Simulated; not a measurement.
## Zn2SeS: the effect of functional

Zn2SeS:

```xyz
4
Lattice="1.9537 1.1280 6.3837 -1.9537 1.1280 6.3837 0.0000 -2.2560 6.3837" Properties=species:S:1:pos:R:3 pbc="T T T"
Se    0.0000    0.0000   11.9603
Zn    0.0000    0.0000    9.5061
Zn    0.0000    0.0000    0.0717
S     0.0000    0.0000    2.4006
```

The cell comes from a database or a generator and needn't be the stable form of this composition.

Alike in all runs:

```yaml
Program: an electronic-structure code
Task: projected density of states
Potentials_or_basis: built-in PAW
k_mesh: 5 × 5 × 5
Occupations: fermi-dirac, width 0.05 eV
Spin: no spin polarisation
```

```tsv
functional	cutoff	gap on the mesh (eV)	pressure (GPa)
LDA	420 eV (not typed: the program's choice for these potentials)	1.24	-3.6
PBEsol	420 eV (not typed: the program's choice for these potentials)	1.37	-1.1
r2SCAN	500 eV (not typed: the program's choice for these potentials)	2.04	0.1
HSE06	420 eV (not typed: the program's choice for these potentials)	?	?
PBE0	420 eV (not typed: the program's choice for these potentials)	3.27	1.2
r2SCAN0	500 eV (not typed: the program's choice for these potentials)	3.62	0.1
```

Problem. What does the run with functional HSE06 give?

Solution. gap on the mesh 2.63 eV; pressure 1.5 GPa.

Caveats: odd divisions of the mesh miss points on the zone boundary, where band edges often lie, so the gap on the mesh can be too wide; the PAW data sets come from PBE, with cores solved anew for the run's functional, which leaves a small shift of forces and pressure; the density of states is complete only up to the lowest level of the last band computed; the thresholds are loose for stress (some runs).

Run times: 6 timed runs behind this (inputs of 4 atoms) took 5 to 74 s of wall time each (median 29 s), on 2 threads of Intel Xeon 6975P-C (Granite Rapids). Launch command: `dft run input.yaml --threads 2 --pin off --max-ram 5632MiB --backend cpu --events-out ev --progress --plain --runs-dir out`. The hosts were shared, and the program was a development build.
